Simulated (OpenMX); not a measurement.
TiPd:

```
Pd Ti
1.0
     3.18000    0.00000    0.00000
     0.00000    3.18000    0.00000
     0.00000    0.00000    3.18000
Pd Ti
1 1
Direct
  0.00000 0.00000 0.00000
  0.50000 0.50000 0.50000
```

| Property | Result |
| --- | --- |
| Program | OpenMX 3.8.5 |
| Task | single point |
| Functional | PBE |
| Potentials or basis | OpenMX 2013 PBE set, Pd7.0-s3p2d2, Ti7.0-s3p2d2, grid cutoff 400 Ry |
| k mesh | 9 × 9 × 9 |
| Occupations | fermi-dirac, width 0.05 eV |
| Spin | no spin polarisation |

On this cell: pressure -0.1 GPa; largest force zero by symmetry; band gap on the k mesh none (metal or under the smearing width).

The same run follows on a disturbed copy (atoms moved at random, drawn with an rms of 0.05 Å):

```
Pd Ti
1.0
     3.18000    0.00000    0.00000
     0.00000    3.18000    0.00000
     0.00000    0.00000    3.18000
Pd Ti
1 1
Cartesian
  -0.0397 0.0110 0.0073
  1.6259 1.5895 1.5929
```

Q: What does the disturbed cell give?

A: The energy (extrapolated to zero smearing) moves by +5.6 meV/atom; pressure 0.2 GPa; largest force 0.291 eV/Å; band gap on the k mesh none (metal or under the smearing width).

Forces in eV/Å, atoms in the order of the input:
```
Pd   0.284 -0.062 -0.012
Ti  -0.286  0.044  0.017
```

The forces don't sum to zero, so they hold noise of the program's grid.

Caveats: the basis of atomic orbitals isn't converged, which shifts pressures, moduli and gaps.

Cost: two timed runs behind this (PBE single point; inputs of 2 atoms) took 2 min of wall time each, on one thread of Arm Neoverse V2. Launch command: `openmx TiPd.dat -nt 1 > TiPd.std`. The hosts were shared with other jobs, which can slow a run.
